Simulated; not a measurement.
## ZrCl4, before and after

Recipe of this trial structure of ZrCl4: random cell by space group and Wyckoff sites (P6/mmm, No. 191). Its size is a rough estimate.

start.cif

```cif
data_structure
_symmetry_space_group_name_H-M 'P6/mmm'
_symmetry_Int_Tables_number 191
_cell_length_a 4.3553
_cell_length_b 4.3553
_cell_length_c 7.6455
_cell_angle_alpha 90.000
_cell_angle_beta 90.000
_cell_angle_gamma 120.000
_cell_volume 125.59
loop_
_atom_site_label
_atom_site_type_symbol
_atom_site_symmetry_multiplicity
_atom_site_Wyckoff_symbol
_atom_site_fract_x
_atom_site_fract_y
_atom_site_fract_z
_atom_site_occupancy
Zr1 Zr 1 a 0.00000 0.00000 0.00000 1
Cl1 Cl 3 g 0.50000 0.00000 0.50000 1
Cl2 Cl 1 b 0.00000 0.00000 0.50000 1
```

Theory: DFT PBE, scalar-relativistic, plane waves, PAW. Cutoff 420 eV, Gaussian smearing, Γ-centred meshes. Cell and atoms relax first on a coarse mesh and then on a finer one. In between, the cell is made exact in the group found at 0.06 Å. In metals the finer mesh still leaves noise of several meV/atom or more. The steps can't lower the symmetry of their start. Collinear spin is switched on along the way, since trial moments persisted in a coarse test.

end.cif

```cif
data_structure
_symmetry_space_group_name_H-M 'P6/mmm'
_symmetry_Int_Tables_number 191
_cell_length_a 6.3585
_cell_length_b 6.3585
_cell_length_c 4.6180
_cell_angle_alpha 90.000
_cell_angle_beta 90.000
_cell_angle_gamma 120.000
_cell_volume 161.69
loop_
_atom_site_label
_atom_site_type_symbol
_atom_site_symmetry_multiplicity
_atom_site_Wyckoff_symbol
_atom_site_fract_x
_atom_site_fract_y
_atom_site_fract_z
_atom_site_occupancy
Zr1 Zr 1 a 0.00000 0.00000 0.00000 1
Cl1 Cl 3 g 0.50000 0.00000 0.50000 1
Cl2 Cl 1 b 0.00000 0.00000 0.50000 1
```

The symmetry stays P6/mmm (No. 191). The volume per atom grows by 28.7 %, from 25.1 to 32.3 Å³. The shortest distance goes from 2.18 Å (Cl–Cl) to 2.31 Å (Zr–Cl). The ratio c/a of the conventional cell changes by a factor of 0.41. The energy falls by about 3.3 eV/atom (the start's value is from the coarse mesh).

```json
{"Volume per atom": "32.3 Å³", "Density": "2.4 g/cm³", "Energy over the elements": "+0.05 eV/atom", "Gap on the 6×6×8 mesh of the 5-atom cell": "0 eV (a metal)", "Net moment per atom": "0.00 μB", "Moment by site": "Zr -0.6; Cl 0.4 (×3) μB"}
```

Energies over the elements count from the elements' standard structures at the same level (Cl₂ as a molecule), with no fitted energy shifts. The separate elements lie lower, so it is unstable against them.

The last run used collinear spin and Gaussian smearing of 0.10 eV. No dispersion correction is applied, so the spacing and binding between layers, chains or molecules are poorly described. Another magnetic order may lie lower. A structure relaxed within its symmetry needn't be a true minimum. In all, the 5 runs took 7.7 min on 1 thread of AMD EPYC (Zen 3), with other jobs on the host. Another cell of ZrCl4 relaxed alike but without spin, in P2/c (a cell as deposited in COD), lies 1.92 eV/atom lower, so this cell isn't the stable form at this level. Site moments count only spheres around the atoms; the net moment includes the space between them.
